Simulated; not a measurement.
How ZnS relaxes around defects on Zn sites

Host: ZnS (space group P6_3mc), a cell from the COD. Each run holds one defect in a supercell and relaxes the ions at the host's lattice; DFT with the program (plane waves and PAW, scalar-relativistic, PBE). Charged cells have a uniform background.

(1) Which defects push their neighbours away, and which pull them in?

Results:

(1) 

```
   defect  cell charge  atoms in the cell  neighbours in the host (Å)  after relaxing (Å)  change (%)  gap on the mesh (eV)  absolute moment (μB)
  vacancy            0                 23                 4 S at 2.34           2.26–2.31        -1.9                  none                   1.3
Na for Zn           -1                 24                 4 S at 2.34           2.54–2.55        +8.4                   1.9      run without spin
Mg for Zn            0                 32                 4 S at 2.34                2.41        +2.8                   2.2      run without spin
Ca for Zn            0                 32                 4 S at 2.34                2.58       +10.1                   2.2      run without spin
Cu for Zn           -1                 24                 4 S at 2.34           2.30–2.32        -1.4                   1.1      run without spin
Cd for Zn            0                 32                 4 S at 2.34                2.48        +5.8                   2.1      run without spin
Sb for Zn           +1                 32                 4 S at 2.34           2.59–2.64       +11.0                   1.4      run without spin
La for Zn           +1                 32                 4 S at 2.34           2.66–2.68       +13.9                   2.0      run without spin
```

The neighbours move outwards for Na for Zn (-1), Mg for Zn, Ca for Zn, Cd for Zn, Sb for Zn (+1) and La for Zn (+1). They move inwards for vacancy and Cu for Zn (-1). The widest shell is that of La for Zn (+1) (+13.9 %), the tightest that of vacancy (-1.9 %). Over the substituted atoms the rank correlation of the mean distance with the covalent radius of the new atom is 0.64; the charge of the cells differs too.

The perfect cells hold 24 to 32 atoms, so the defects feel their images, and rows with different cells compare less closely. No gap above 0.1 eV remains in the cell of vacancy, so the state there may be spread over the cell or only partly filled; the count of electrons, a small gap of the host in PBE or the small cell can cause that. The atoms started on their sites, so minima off the site may be missed. Runs in which the defect rebuilt its surroundings (a neighbour moved by more than 0.75 Å, or the shell split) are left out, so the table shows the tamer cases.

Timing: 8 timed runs behind this (inputs of 23 to 32 atoms) took 1.7 to 8 min of wall time each (median 5.1 min), on one thread of various Arm Neoverse and Intel Xeon processors. Launch command: `dft run input.yaml --threads 1 --pin off --max-ram 3072MiB --backend cpu --events-out ev --progress --plain --runs-dir out`. The machines were shared with other jobs. The program was a development build.
